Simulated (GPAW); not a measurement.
The system is TaS2.

```xyz
3
Lattice="3.3500 0.0000 0.0000 -1.6750 2.9012 0.0000 0.0000 0.0000 5.8600" Properties=species:S:1:pos:R:3 pbc="T T T"
Ta    0.0000    0.0000    0.0000
S     1.6750    0.9671    4.3950
S     0.0000    1.9341    1.4650
```

| Item | Value |
| --- | --- |
| Program | GPAW 26.7.0 |
| Task | relaxation of cell and atoms |
| Functional | revPBE |
| Dispersion | D4 |
| Potentials or basis | the program's PAW data sets (release 1.2.1) made for this functional |
| Cutoff | 600 eV |
| Basis | pw |
| k mesh | 9 × 9 × 5 |
| Occupations | fermi-dirac, width 0.05 eV |
| Spin | no spin polarisation |

At the start: pressure 6.0 GPa; volume 18.98 Å³/atom.

Question: Where does the relaxation end?

Answer: Over 12 steps the energy falls by 37.5 meV/atom and the volume is 18.47 Å³/atom (-2.7 %); space group P-3m1 (No. 164, to 0.05 Å).

The path:
| step | energy change (eV) | largest force (eV/Å) | pressure (GPa) | volume (Å³) |
| --- | --- | --- | --- | --- |
| 1 | 0.0000 | 1.3667 | 6.05 | 56.95 |
| 2 | -0.0618 | 0.8256 | 2.65 | 57.54 |
| 3 | -0.0947 | 0.1452 | -1.32 | 58.16 |
| 4 | -0.0968 | 0.0887 | -1.50 | 58.07 |
| 5 | -0.1043 | 0.0627 | -1.41 | 57.28 |
| 6 | -0.1066 | 0.0450 | -0.74 | 56.72 |
| 7 | -0.1075 | 0.0168 | -0.10 | 56.39 |
| 8 | -0.1080 | 0.0519 | 0.17 | 56.25 |
| 9 | -0.1091 | 0.1058 | 0.58 | 55.98 |
| 10 | -0.1106 | 0.1304 | 0.81 | 55.64 |
| 11 | -0.1119 | 0.0923 | 0.62 | 55.39 |
| 12 | -0.1124 | 0.0308 | 0.21 | 55.40 |

Final structure:
```yaml
crystal:
  lattice:
    - [3.33153, 0.00000, 0.00000]
    - [-1.66576, 2.88519, 0.00000]
    - [0.00000, 0.00000, 5.76395]
  atoms:
    - { symbol: Ta, position: [0.00000, 0.00000, 0.00000] }
    - { symbol: S, position: [0.66667, 0.33333, 0.73169] }
    - { symbol: S, position: [0.33333, 0.66667, 0.26831] }
```

Caveat: the real-space grid changes only in steps as the cell moves.

Time and hardware: the revPBE+D4 cell relaxation behind this (3 atoms in its input) needed 13 min of wall time on one thread of Arm Neoverse V2. The host was shared with other jobs.
